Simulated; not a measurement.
LaPd3 in the AuCu3-type structure

**What was measured.** A cell as deposited of cubic LaPd3 (space group Pm-3m), temperature not stated, from the Crystallography Open Database (1982), has a = 4.228 Å and 18.89 Å³/atom.

Computed with an electronic-structure code (plane waves, PAW, 420 eV cutoff): PBE, scalar-relativistic, no spin polarisation, 8×8×8 k-mesh, Gaussian smearing of 0.05 eV; PAW files: the program's generated set soft_2.

```yaml
crystal:
  lattice:
    - [4.22977, 0.00000, 0.00000]
    - [0.00000, 4.22977, 0.00000]
    - [0.00000, 0.00000, 4.22977]
  atoms:
    - { symbol: La, position: [0.00000, 0.00000, 0.00000] }
    - { symbol: Pd, position: [0.00000, 0.50000, 0.50000] }
    - { symbol: Pd, position: [0.50000, 0.50000, 0.00000] }
    - { symbol: Pd, position: [0.50000, 0.00000, 0.50000] }
```

The start was a prototype's sites filled with these elements; the Crystallography Open Database holds the compound in this structure.

The cell above was scaled in volume, its shape and atoms being fixed by the lattice's symmetry. Energies are counted from the cell above.

The cell is relaxed to zero pressure at this level.

```json
{"V (Å³/atom)": "17.878", "ΔE (meV/atom)": "21.82", "P from the stress (GPa)": "7.11"}
{"V (Å³/atom)": "18.162", "ΔE (meV/atom)": "11.19", "P from the stress (GPa)": "4.94"}
{"V (Å³/atom)": "18.540", "ΔE (meV/atom)": "2.68", "P from the stress (GPa)": "2.32"}
{"V (Å³/atom)": "18.919", "ΔE (meV/atom)": "0.00", "P from the stress (GPa)": "0.00"}
{"V (Å³/atom)": "19.297", "ΔE (meV/atom)": "2.49", "P from the stress (GPa)": "-2.06"}
{"V (Å³/atom)": "19.675", "ΔE (meV/atom)": "9.54", "P from the stress (GPa)": "-3.87"}
{"V (Å³/atom)": "20.243", "ΔE (meV/atom)": "27.52", "P from the stress (GPa)": "-6.20"}
{"V (Å³/atom)": "20.810", "ΔE (meV/atom)": "53.04", "P from the stress (GPa)": "-8.15"}
```

Task: Do the energies and the pressures agree? Compare −ΔE/ΔV between neighbouring points (1 meV/Å³ = 0.1602 GPa) with the mean of their pressures.

Result: 
| interval (Å³/atom) | −ΔE/ΔV (GPa) | mean P (GPa) |
| --- | --- | --- |
| 17.88 to 18.16 | 6.0 | 6.0 |
| 18.16 to 18.54 | 3.6 | 3.6 |
| 18.54 to 18.92 | 1.1 | 1.2 |
| 18.92 to 19.30 | -1.1 | -1.0 |
| 19.30 to 19.68 | -3.0 | -3.0 |
| 19.68 to 20.24 | -5.1 | -5.0 |
| 20.24 to 20.81 | -7.2 | -7.2 |
They differ by 0.04 GPa at most.

Task: What do the two routes give for V0, B0 and B0′?

Result: A third-order Birch–Murnaghan fit of the energies: V0 = 18.92 Å³/atom, B0 = 109 GPa, B0′ = 5.1. A polynomial of P in ln V, with B = −dP/d ln V at P = 0: V0 = 18.92 Å³/atom, B0 = 109 GPa, B0′ = 5.1.

B0·V0 = 109.0 GPa × 18.92 Å³ = 12.87 eV/atom sets the scale: near the minimum ΔE ≈ ½ B0 V0 x², with x = V/V0 − 1, and a pressure of 1.1 GPa squeezes the volume by about 1 %. At the ends of the curve: x = −5.5 % predicts 19.4 meV/atom and the run gives 21.8; x = +10.0 % predicts 64.4 meV/atom and the run gives 53.0. The curve is steeper than the parabola on the compressed side and flatter on the expanded side: the bulk modulus rises with pressure.

**Against experiment.** PBE gives 4.230 Å and 18.92 Å³/atom, +0.1 % in volume (+0.0 % in length) from the database's cell. Agreement this close is partly luck: the calculation is for a static lattice, the crystal has zero-point motion and thermal expansion, roughly 0.6 to 1.5 % in volume at 300 K (room temperature assumed) by Grüneisen's rule, γ·3k_BT/(B0·V0) with γ of 1 to 2.5.

These numbers lack spin–orbit coupling. The run is a metal.

Cost: 8 of the runs behind this (PBE single point; inputs of 4 atoms) took 4.8 to 35 s of wall time each (median 5.1 s), on 2 threads of Arm Neoverse N1. Launch command: `dft run input.yaml --threads 2 --pin off --max-ram 2662MiB --backend cpu --events-out ev --progress --plain --runs-dir out`. The hosts were shared, and the program was a development build.
